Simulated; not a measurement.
# LiBr: vacancy migration on the Li sublattice

The calculation used DFT PBEsol, scalar-relativistic, plane waves, PAW. The runs took a 420 eV cutoff, a Γ-centred 4×4×4 mesh and Gaussian smearing (0.05 eV). No spin polarisation.

The perfect supercell:

```yaml
crystal:
  lattice:
    - [-2.06641, 3.57913, -6.62158]
    - [-2.06641, 3.57913, 6.62158]
    - [8.26565, 0.00000, 0.00000]
  atoms:
    - { symbol: Li, position: [0.72776, 0.60557, 0.33333] }
    - { symbol: Li, position: [0.22776, 0.10557, 0.33333] }
    - { symbol: Li, position: [0.72776, 0.60557, 0.83333] }
    - { symbol: Li, position: [0.22776, 0.10557, 0.83333] }
    - { symbol: Li, position: [0.14443, 0.52224, 0.16667] }
    - { symbol: Li, position: [0.64443, 0.02224, 0.16667] }
    - { symbol: Li, position: [0.14443, 0.52224, 0.66667] }
    - { symbol: Li, position: [0.64443, 0.02224, 0.66667] }
    - { symbol: Br, position: [0.91808, 0.41526, 0.33333] }
    - { symbol: Br, position: [0.41808, 0.91526, 0.33333] }
    - { symbol: Br, position: [0.91808, 0.41526, 0.83333] }
    - { symbol: Br, position: [0.41808, 0.91526, 0.83333] }
    - { symbol: Br, position: [0.83474, 0.83192, 0.16667] }
    - { symbol: Br, position: [0.33474, 0.33192, 0.16667] }
    - { symbol: Br, position: [0.83474, 0.83192, 0.66667] }
    - { symbol: Br, position: [0.33474, 0.33192, 0.66667] }
```

Atom 1 (Li) is removed, leaving a vacancy of charge -1 (uniform background), and atom 5 jumps 4.08 Å into it. The vacancy and the half-way point are each relaxed at fixed cell, keeping their symmetry. The supercell is small, and one in 8 of its Li atoms is missing.

**Question.** How high does the half-way point lie?

**Answer.** Symmetry doesn't hold the atom half-way in this supercell: it slides off along the path as the atoms relax and falls back to its own site, so this start gives no barrier.

Cost: 2 runs of about 20 core-minutes in all, on Arm Neoverse V2 (shared hosts).